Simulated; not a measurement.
## Vibrational response of CsH at 31 GPa

Method: DFT PBE, scalar-relativistic, plane waves, PAW. Settings: 420 eV plane-wave cutoff, Γ-centred 6×6×6 mesh, fixed occupations. No spin polarisation. Phonons by linear response, acoustic sum rule imposed.

The cell, relaxed at 31 GPa:
```yaml
crystal:
  lattice:
    - [3.13499, 0.00000, 0.00000]
    - [0.00000, 3.13499, 0.00000]
    - [0.00000, 0.00000, 3.13499]
  atoms:
    - { symbol: Cs, position: [0.00000, 0.00000, 0.00000] }
    - { symbol: H, position: [0.50000, 0.50000, 0.50000] }
```

Spin–orbit coupling is left out, which matters for heavy elements. Other phases may be more stable at this pressure. The run warned that the force constants aren't converged on this k mesh, so the frequencies and all that is formed from them are rough.

Optical modes at Γ (transverse, no macroscopic field); i marks an imaginary frequency:
```csv
frequency (meV),degeneracy,IR intensity of the level ((D/Å)²/amu)
104.8,3,103.55
```

All 3 optical modes at Γ are real: no displacement of atoms at fixed cell lowers the energy to second order. Strains and modes at other wave vectors aren't tested by this run.

```json
{
  "Electronic dielectric constant ε∞ (principal values)": "5.72",
  "Static dielectric constant ε0 (principal values)": "9.1",
  "Refractive index √ε∞, mean": "2.39",
  "Kohn–Sham gap on the mesh": "1.14 eV"
}
```

Born effective charges (e):
```csv
atom,Z*xx,Z*yy,Z*zz,mean
Cs (atom 1),1.22,1.22,1.22,1.22
H (atom 2),-1.22,-1.22,-1.22,-1.22
```

This CsCl-type form isn't the usual stable structure of the compound at low pressure.

Timing: the PBE phonon run behind this took 11 s of wall time on one thread (processor not recorded). The program was a development build.
